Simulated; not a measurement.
**SiC with Mn replacing Si: a ladder of calculations**

Cell of run 1: a supercell of SiC (space group P6_3mc) built from a COD entry, with the ions relaxed around the defect (PBE).

```cif
data_structure
_symmetry_space_group_name_H-M 'P 1'
_symmetry_Int_Tables_number 1
_cell_length_a 6.1900
_cell_length_b 6.1900
_cell_length_c 15.1700
_cell_angle_alpha 90.000
_cell_angle_beta 90.000
_cell_angle_gamma 120.000
_cell_volume 503.38
loop_
_atom_site_label
_atom_site_type_symbol
_atom_site_fract_x
_atom_site_fract_y
_atom_site_fract_z
_atom_site_occupancy
Si1 Si 0.99981 0.99903 0.12444 1
Si2 Si 0.99980 0.50101 0.12445 1
Si3 Si 0.50051 0.00037 0.12558 1
Si4 Si 0.50190 0.50105 0.12449 1
Si5 Si 0.00045 0.00036 0.62570 1
Si6 Si 0.00045 0.50029 0.62570 1
Si7 Si 0.50041 0.00031 0.62316 1
Si8 Si 0.50037 0.50028 0.62569 1
Si9 Si 0.16713 0.33367 0.29137 1
Si10 Si 0.16765 0.83393 0.29206 1
Si11 Si 0.66687 0.33314 0.29206 1
Si12 Si 0.66687 0.83393 0.29206 1
Si13 Si 0.33280 0.16790 0.79192 1
Si14 Si 0.33280 0.66510 0.79192 1
Si15 Si 0.83558 0.16789 0.79190 1
Si16 Si 0.83375 0.66698 0.79305 1
Mn17 Mn 0.16730 0.33379 0.95437 1
Si18 Si 0.16491 0.83256 0.95969 1
Si19 Si 0.66822 0.33581 0.95968 1
Si20 Si 0.66822 0.83262 0.95968 1
Si21 Si 0.33362 0.16714 0.45799 1
Si22 Si 0.33362 0.66668 0.45798 1
Si23 Si 0.83409 0.16714 0.45799 1
Si24 Si 0.83378 0.66699 0.45824 1
C25 C 0.99335 0.98614 0.00275 1
C26 C 0.99331 0.50744 0.00276 1
C27 C 0.50044 0.00032 0.00051 1
C28 C 0.51479 0.50749 0.00279 1
C29 C 0.00036 0.00016 0.49985 1
C30 C 0.00036 0.50040 0.49985 1
C31 C 0.50044 0.00032 0.49815 1
C32 C 0.50060 0.50040 0.49984 1
C33 C 0.16717 0.33370 0.16761 1
C34 C 0.16824 0.83423 0.16874 1
C35 C 0.66661 0.33259 0.16875 1
C36 C 0.66662 0.83424 0.16875 1
C37 C 0.33551 0.16523 0.66505 1
C38 C 0.33551 0.67047 0.66505 1
C39 C 0.83025 0.16522 0.66504 1
C40 C 0.83375 0.66697 0.66689 1
C41 C 0.16704 0.33361 0.82125 1
C42 C 0.16740 0.83380 0.83304 1
C43 C 0.66691 0.33332 0.83304 1
C44 C 0.66691 0.83380 0.83304 1
C45 C 0.33347 0.16732 0.33404 1
C46 C 0.33347 0.66636 0.33405 1
C47 C 0.83444 0.16732 0.33405 1
C48 C 0.83379 0.66700 0.33396 1
```

Atom numbers follow the list; atoms alike are taken as one site, whose name carries the number of the first.

All runs are DFT with the program (plane waves and PAW, scalar-relativistic unless spin–orbit coupling is named, Γ-centred meshes, Fermi–Dirac smearing where given) in this cell, at cell charge -2. Start moments of run 1 as typed (μB): 5 on each Mn, none on the rest.

Run 1: PBE, with a start moment, atoms relaxed; 420 eV, 4×4×2 k-points, smearing 0.01 eV.
Run 2: r2SCAN, with a start moment, at the relaxed atoms; 500 eV, 4×4×2 k-points, smearing 0.01 eV.
Run 3: PBE+U, with a start moment, at the relaxed atoms; 420 eV, 4×4×2 k-points, smearing 0.01 eV (U = 3.9 eV on Mn d).

```csv
run,Mn V_zz (η),Si19 V_zz (η),C25 V_zz (η),C28 V_zz (η),absolute moment (μB)
1,-2.92 (0.01),1.43 (0.36),-0.88 (0.37),-0.88 (0.37),4.6
```

The results of the other runs, out of order. V_zz in 10²¹ V/m²; 4 of the 31 sets of like atoms are followed.

```json
{"result": "A", "Mn V_zz (η)": "-1.78 (0.00)", "Si19 V_zz (η)": "1.79 (0.09)", "C25 V_zz (η)": "-1.27 (0.37)", "C28 V_zz (η)": "-1.27 (0.37)", "absolute moment (μB)": "5.1"}
{"result": "B", "Mn V_zz (η)": "-2.14 (0.01)", "Si19 V_zz (η)": "1.72 (0.19)", "C25 V_zz (η)": "-1.24 (0.38)", "C28 V_zz (η)": "-1.23 (0.38)", "absolute moment (μB)": "4.9"}
```

Task: Which result belongs to which run?

Result: A is run 3, B is run 2. Taken one at a time, the Hubbard term moves the tensors on these sites by up to 1.14 (largest principal value of the change, on Mn), the functional (r2SCAN with its higher cutoff) by 0.78 (Mn). Without a gap such differences can lie within the error of the k-mesh, so this order isn't firm.

The defect repeats with the cell of 48 atoms, so it feels its images: sites between two images don't show the values beside a lone defect, and zeros or small values of η there can come from the images' arrangement. C and Si carry a gradient in the pure host already, so the values there aren't the defect's effect alone. The centre was started off its lattice site, so that it could distort. A uniform background compensates the cell's charge. In run 2 the program didn't check the stability of the electronic state in full, so a lower one may lie near. In runs 1, 2, 3 the defect cell has no gap above 0.1 eV, so the values hang on the smearing and the k-mesh.

Time and hardware: 3 timed runs behind this (inputs of 48 atoms) took 1.9 to 4.6 min of wall time each, on 4 threads of Intel Xeon 6975P-C (Granite Rapids). Launch command: `dft run input.yaml --threads 4 --pin off --max-ram 10240MiB --backend cpu --events-out ev --progress --plain --runs-dir out`. The machines were shared with other jobs. The program was a development build.
